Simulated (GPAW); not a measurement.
## Ru: relaxation of cell and atoms with rSCAN+D4

The system is Ru.

```
Ru
1.0
     2.70580    0.00000    0.00000
    -1.35290    2.34329    0.00000
     0.00000    0.00000    4.28190
Ru
2
Direct
  0.66667 0.33333 0.75000
  0.33333 0.66667 0.25000
```

```
Program             : GPAW 26.7.0
Task                : relaxation of cell and atoms
Functional          : rSCAN
Dispersion          : D4
Potentials or basis : GPAW PAW data sets (gpaw-data 1.2.1)
Cutoff              : 600 eV
Basis               : pw
k mesh              : 8 × 8 × 5
Occupations         : fermi-dirac, width 0.05 eV
Spin                : no spin polarisation
Maxiter             : 150
Optimizer           : BFGS
Fmax                : 0.05 eV/Å
Max steps           : 40
```

| Item | Value |
| --- | --- |
| Relaxed volume | 13.36 Å³/atom |
| Relaxed cell | a = 2.693 Å, b = 2.693 Å, c = 4.254 Å, α = 90.00°, β = 90.00°, γ = 120.00° |
| Space group after relaxing (to 0.05 Å) | P6_3/mmc (No. 194) |
| Energy gained by relaxing | 3.2 meV/atom |
| Ionic steps | 3 |
| Pressure after relaxing | 0.1 GPa |
| Band gap on the k mesh | none (metal or under the smearing width) |
| Dispersion energy per atom | -0.225 eV |

Stress tensor (GPa, compression positive):
```
 0.18  0.00  0.00
 0.00  0.18  0.00
 0.00  0.00 -0.14
```

The path:
```
step  energy change (eV)  largest force (eV/Å)  pressure (GPa)  volume (Å³)
   1              0.0000                0.0001           -5.14        27.15
   2             -0.0055                0.0000           -2.11        26.90
   3             -0.0065                0.0000            0.07        26.72
```

Final structure:
```xyz
2
Lattice="2.6933 0.0000 0.0000 -1.3467 2.3325 0.0000 0.0000 0.0000 4.2539" Properties=species:S:1:pos:R:3 pbc="T T T"
Ru    1.3467    0.7775    3.1904
Ru    0.0000    1.5550    1.0635
```

Levels at points of the mesh, in eV from the Fermi level:
```
           k point  band 13  band 14  band 15  band 16  band 17  band 18  band 19  band 20
(0.00, 0.00, 0.00)    -2.55    -2.03    -2.03    -1.51    -1.51     1.24     1.24     1.50
(0.50, 0.50, 0.00)    -2.18    -1.83    -1.59     1.48     1.93     2.01     4.33     6.57
```

It took 2.5 min on 1 thread of Arm Neoverse V2, on a shared host, peak memory 0.46 GiB.

Caveat: the real-space grid changes only in steps as the cell moves; the PAW data sets were made with another functional, which shifts forces and pressure a little; pairwise dispersion overbinds metals, which lowers pressure and volume.
